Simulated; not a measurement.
Computed with DFT PBE, scalar-relativistic, plane waves, PAW. Settings: cutoff 420 eV, Γ-centred meshes spaced at most about 0.3 Å⁻¹, and about 0.25 Å⁻¹ or finer for metals (2π included), Gaussian smearing. No spin polarisation.

All energies are static (0 K, no zero-point motion).

Two relaxed structures of Hf3Te2:

A.

```
Hf Te
1.0
     3.64663    2.10538    5.44212
    -3.64663    2.10538    5.44212
     0.00000   -4.21076    5.44212
Hf Te
6 4
Cartesian
  1.7394 0.0000 12.2448
  -0.8697 1.5064 12.2448
  -0.8697 -1.5064 12.2448
  -1.7394 0.0000 4.0816
  0.8697 -1.5064 4.0816
  0.8697 1.5064 4.0816
  0.0000 0.0000 14.6190
  0.0000 0.0000 9.8705
  0.0000 0.0000 1.7074
  0.0000 0.0000 6.4558
```

B.

```
Hf Te
1.0
     6.17100    0.00000    0.00000
    -3.08550    5.34424    0.00000
     0.00000    0.00000    3.79795
Hf Te
3 2
Direct
  0.70680 0.00000 0.00000
  0.00000 0.70680 0.00000
  0.29320 0.29320 0.00000
  0.33333 0.66667 0.50000
  0.66667 0.33333 0.50000
```

**Question.** Which form is favoured at zero pressure, and by what margin per atom?

**Answer.** B is lower, by 74 meV/atom. A has space group R-3c (No. 167), 25.1 Å³/atom and no gap on its mesh; B has space group P-62m (No. 189), 25.1 Å³/atom and no gap. Counting Te atoms around Hf (those within 1.25 times the shortest such distance or 1.15 times the sum of covalent radii), A and B both have Hf 4. Both come from invented guesses. The lowest form computed isn't among them: it has space group I4/mmm (No. 139), 26.1 Å³/atom, is reached from a Materials Project cell and lies 0.42 eV/atom below the best shown.

These runs have no spin–orbit coupling, which can matter for Hf and Te. Cells relaxed within their symmetry can be saddle points. Some structure types and database cells were kept out of the candidates from the start, so a known form may be missing.
